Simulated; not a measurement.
This script for a projected density of states of SnSe, space group Pmmn with the program through its Python package holds a mistake.

Script `pdos_snse.py`:
```python
import warnings

import dft
import numpy as np


def main() -> None:
    warnings.simplefilter("ignore", dft.DeckWarning)

    system = (
        dft.Lattice.from_parameters(5.744179, 13.13297, 3.045758, alpha=90.0, beta=90.0, gamma=90.0)
        .atom("Sn", (0.5, 0.370242, 0.913276))
        .atom("Sn", (0.5, 0.629758, 0.913276))
        .atom("Sn", (0.0, 0.870242, 0.086724))
        .atom("Sn", (0.0, 0.129758, 0.086724))
        .atom("Se", (0.5, 0.160812, 0.030988))
        .atom("Se", (0.5, 0.839188, 0.030988))
        .atom("Se", (0.0, 0.660812, 0.969012))
        .atom("Se", (0.0, 0.339188, 0.969012))
    )

    model = system.calculation()
    model = model.functional("PBEsol").basis(17 * dft.Ha)
    model = model.kpoints(4, 2, 6).occupations(dft.OccupationsMethod.FIXED)
    model = model.scf(extra_bands=22)
    model = model.density_of_states(projected=True, method="smearing", broadening_width=0.15, energy_step=0.1)
    res = model.run(threads=1, pin="off")
    rep = res.report

    dos = res.density_of_states()
    energy = np.asarray(dos.energies_ev) - dos.fermi_ev
    curves = {}
    for site in res.projected_density_of_states().sites:
        for shell in site.shells:
            weight = sum(np.sum(curve.g_bin_mean_per_ev, axis=0) for curve in shell.curves)
            name = f"{site.species} {shell.label}"
            curves[name] = curves.get(name, 0) + weight

    step = energy[1] - energy[0]
    windows = [(-8, -4), (-4, 0), (0, 4)]
    print("states by shell in windows of E - E_F (eV):", windows)
    for name, g in curves.items():
        print(f"{name:8s}", " ".join(f"{step * g[(energy >= a) & (energy < b)].sum():8.3f}" for a, b in windows))
    filled = (energy < 0) & (energy > -8)
    for name, g in curves.items():
        if g[filled].sum() * step > 0.5:
            print(f"centre of {name}: {np.average(energy[filled], weights=g[filled]):.2f} eV")


if __name__ == "__main__":
    main()
```

Output of `python pdos_snse.py`:
```text
RunWarning: iter 1: σ=0 fill of 60 bands saw a band overlap (occupied 9.6588 eV > unoccupied 6.7916 eV) — on an unconverged iterate often a transient of an unconverged empty band; one that stands at [...]
RunWarning: the bands overlap at the fill by count (60 filled at each k-point of a channel): the highest filled level, 9.845397 eV at k-index 8, stands 3.1723 eV over the lowest empty one, 6.673069 [...]
states by shell in windows of E - E_F (eV): [(-8, -4), (-4, 0), (0, 4)]
Sn 5S       1.306    1.337    0.625
Sn 5P       4.429    5.711    9.205
Sn 4D       0.017    0.022    0.009
Se 4S       0.288    0.355    0.285
Se 4P       9.360    8.796    3.820
Se 3D       0.000    0.000    0.000
centre of Sn 5S: -4.19 eV
centre of Sn 5P: -3.35 eV
centre of Se 4S: -3.52 eV
centre of Se 4P: -3.83 eV
```
(Warnings from the package without file and line, shortened.)

No error stopped it. What is wrong with the input all the same?

The fault: fixed occupations, though the bands overlap at this level of theory. Mended:

```diff
--- before
+++ after
@@ -23,3 +23,3 @@
     model = model.functional("PBEsol").basis(17 * dft.Ha)
-    model = model.kpoints(4, 2, 6).occupations(dft.OccupationsMethod.FIXED)
+    model = model.kpoints(4, 2, 6).occupations("fermi_dirac", width=0.05)
     model = model.scf(extra_bands=22)
```

After the fix:

```console
$ python pdos_snse.py
states by shell in windows of E - E_F (eV): [(-8, -4), (-4, 0), (0, 4)]
Sn 5S       3.761    1.112    1.042
Sn 5P       1.637    5.741    7.846
Sn 4D       0.009    0.029    0.013
Se 4S       0.389    0.318    0.397
Se 4P       2.851   13.771    4.871
Se 3D       0.000    0.000    0.000
centre of Sn 5S: -5.57 eV
centre of Sn 5P: -2.94 eV
centre of Se 4S: -4.47 eV
centre of Se 4P: -2.70 eV
```

Reading the output:
- For a metal this k-point mesh is coarse: on a finer one energies can move by several to tens of meV an atom and pressures by half a GPa or more, differences at one mesh by less.
- The structure comes from a database of computed cells and needn't be a stable or known phase.
- Curves are summed over the cell's atoms. Only shells that the potentials hold have channels, so projections don't add up to the total, least of all where a shell is missing (p of most metals); heights and places of peaks move with the mesh.
- The computed bands are complete only to about 7.5 eV above the Fermi level; beyond that the density of states is undercounted.
- A band centre counts only the states inside the window taken.
- Timing: 33 s on 1 thread of Arm Neoverse V2, on a shared host, peak memory 0.75 GiB.
